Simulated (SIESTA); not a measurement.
# WO3 under changes of volume

One of the cells (13.832 Å³/atom); the others are scaled copies at fixed shape and fractional positions:

```
CELL_PARAMETERS angstrom
5.30310 0.00000 0.00000
0.00000 5.30310 0.00000
0.00000 0.00000 3.93480
ATOMIC_POSITIONS crystal
W 0.00000 0.50000 0.06640
W 0.50000 0.00000 0.93360
O 0.00000 0.50000 0.50600
O 0.50000 0.00000 0.49400
O 0.25000 0.25000 0.00000
O 0.75000 0.25000 0.00000
O 0.75000 0.75000 0.00000
O 0.25000 0.75000 0.00000
```

| Item | Value |
| --- | --- |
| Program | SIESTA 5.4.2 |
| Functional | PBEsol |
| Potentials or basis | PseudoDojo 0.4 standard (PBEsol files) |
| Basis | DZP (energy shift 0.003 Ry; two zetas on semicore shells) |
| Grid cutoff | 800 Ry |
| Energy shift | 0.003 Ry |
| k mesh | 4 × 4 × 5 |
| Occupations | fermi-dirac, width 0.05 eV |
| Spin | no spin polarisation |

```csv
volume (Å³/atom),energy over the lowest point (meV/atom),pressure (GPa),gap on the mesh (eV),largest force (eV/Å)
13.002,118.94,29.3,0.33,3.665
13.279,74.51,22.3,0.32,3.003
13.556,41.53,16.0,0.30,2.377
13.832,18.75,10.4,0.29,1.793
14.109,?,?,?,?
14.386,0.00,0.8,0.25,0.743
14.662,2.24,-3.3,0.24,0.271
```

Q: What does the run at 14.109 Å³/atom give?

A: Energy over the lowest point 5.22 meV/atom; pressure 5.4 GPa; gap on the mesh 0.27 eV; largest force 1.254 eV/Å.

Worked out: A Birch-Murnaghan fit of order 3 (a polynomial in V^(-2/3)) to the other rows has its minimum at 14.44 Å³/atom with B0 = V·E''(V) = 222 GPa and B' = 4.4 at fixed shape and positions, which overstates the stiffness. It gives 5.22 meV/atom at 14.109 Å³/atom, against the run's 5.22, and -dE/dV = 5.4 GPa, against 5.4. A straight line through the other rows of the gap, of slope -0.785 eV per unit of ln V, gives 0.27 eV, against the run's 0.27.

Energies are extrapolated to zero smearing.

Caveats: short orbitals over semicore shells can move pressures by several GPa; spin-orbit coupling is left out, which moves the levels of the heavy elements; an odd mesh through Γ misses points on the zone boundary, where band edges often lie; the cell was measured hot, at 1200 K; the basis of atomic orbitals isn't converged, which shifts pressures, moduli and gaps; forces of over 1 eV/Å show positions far from the minimum, so gaps and moduli don't describe the material at rest (some runs).

Time and hardware: 7 timed runs behind this (PBEsol single point; inputs of 8 atoms) took 2.4 to 3.3 min of wall time each (median 2.5 min), on one thread of Intel Xeon Platinum 8375C (Ice Lake). Launch command of the longest: `siesta WO3.fdf > WO3.out 2>&1`. The hosts were shared with other jobs.
